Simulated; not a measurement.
## Zone-centre phonons of WN2: input and output

These are results of DFT LDA+D3(BJ), scalar-relativistic, plane waves, PAW, not measurements.

Launched with:
```bash
dft run input.yaml --threads 1 --pin off --max-ram 3072MiB --backend cpu --events-out ev --progress --plain --runs-dir out
```

Input (bare energies are in eV):
```yaml
crystal:
  lattice:
    - [1.4845986002, 0.8571334014, 4.4168479933]
    - [-1.4845986002, 0.8571334014, 4.4168479933]
    - [0.0, -1.7142668029, 4.4168479933]
  atoms:
    - { symbol: W, position: [0.0, 0.0, 0.0] }
    - { symbol: "N", position: [0.2558532428, 0.2558532428, 0.2558532428] }
    - { symbol: "N", position: [0.7441467572, 0.7441467572, 0.7441467572] }
basis:
  ecutwfc: 420
kpoints:
  mp_grid: { grid: [12, 12, 12] }
hamiltonian:
  xc: lda
  dispersion: d3bj
scf:
  occupations: { method: gaussian, width: 0.01 }
output:
  eigenvalues: true
phonons:
  method: dfpt
  eigenvectors: true
```

The end of the output:
```
--- Phonons (Γ-DFPT): 4 representative perturbations + reference, on 476 of 1728 k-points (Σ response iterations 12) ---
  k mesh reduced under 2 symmetry operations, with k and −k counted as one. Each operation leaves every solved perturbation unchanged. A smaller set is not used because it would not reduce the number of displacements ...
  ASR residual: 3.295e-5 → 0.000e0 eV/Å²; symmetrization residual: 4.281e-6 eV/Å²
  pairwise dispersion correction: d3bj (s6 = 1.0, s8 = 0.7875, a1 = 0.4289, a2_bohr = 4.4407), with the weights of each atom's references fixed at the reference crystal's, and the forces and stress that the weights' published response gives ...
  ASR residual per site (eV/Å²): 3.29e-5 7.84e-6 7.84e-6
  Γ frequencies (cm⁻¹): -268.07 -268.07 0.00 0.00 0.00 462.36 627.22 627.22 702.89
  non-analytic LO–TO correction: not included (Born effective charges unavailable; polar crystals: no LO–TO splitting at Γ)
```

It took 89 s on 1 thread of Intel(R) Xeon(R) Platinum 8488C (Sapphire Rapids) (shared host), peak memory 1.1 GiB.

In a metal, frequencies and elastic constants depend on the k mesh and the smearing, soft modes and shear constants most. Spin–orbit coupling is left out, which matters for heavy elements. A semilocal functional can close a gap that the real compound has.

Negative frequencies stand for imaginary ones: the cell is unstable against these modes.